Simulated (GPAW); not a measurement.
Crystal: InPd.

```
In Pd
1.0
     3.27188    0.00000    0.00000
     0.00000    3.27188    0.00000
     0.00000    0.00000    3.27188
In Pd
1 1
Direct
  0.00000 0.00000 0.00000
  0.50000 0.50000 0.50000
```

The cell comes from a database or a generator and needn't be the stable form of this composition.

```yaml
Program: GPAW 26.7.0
Task: relaxation of cell and atoms
Functional: RPBE
Potentials_or_basis: the program's PAW data sets (release 1.2.1) made for this functional
Cutoff: 600 eV
Basis: pw
k_mesh: 8 × 8 × 8
Occupations: fermi-dirac, width 0.05 eV
Spin: no spin polarisation
```

At the start: pressure 6.8 GPa; volume 17.51 Å³/atom.

Question: Where does the relaxation end?

Answer: Over 4 steps the energy falls by 20.5 meV/atom and the volume is 18.52 Å³/atom (+5.8 %); space group Pm-3m (No. 221, to 0.05 Å).

The path:
```
step  energy change (eV)  largest force (eV/Å)  pressure (GPa)  volume (Å³)
   1              0.0000                0.0000            6.76        35.03
   2             -0.0200                0.0000            4.65        35.59
   3             -0.0408                0.0000            0.40        36.92
   4             -0.0411                0.0000            0.03        37.05
```

Final structure:
```cif
data_structure
_symmetry_space_group_name_H-M 'P 1'
_symmetry_Int_Tables_number 1
_cell_length_a 3.3337
_cell_length_b 3.3337
_cell_length_c 3.3337
_cell_angle_alpha 90.000
_cell_angle_beta 90.000
_cell_angle_gamma 90.000
_cell_volume 37.05
loop_
_atom_site_label
_atom_site_type_symbol
_atom_site_fract_x
_atom_site_fract_y
_atom_site_fract_z
_atom_site_occupancy
In1 In 0.00000 0.00000 0.00000 1
Pd1 Pd 0.50000 0.50000 0.50000 1
```

Caveat: the real-space grid changes only in steps as the cell moves.

Cost: the RPBE cell relaxation behind this (2 atoms in its input) took 98 s on one thread of Arm Neoverse N1. The host was shared, so the time is rough.
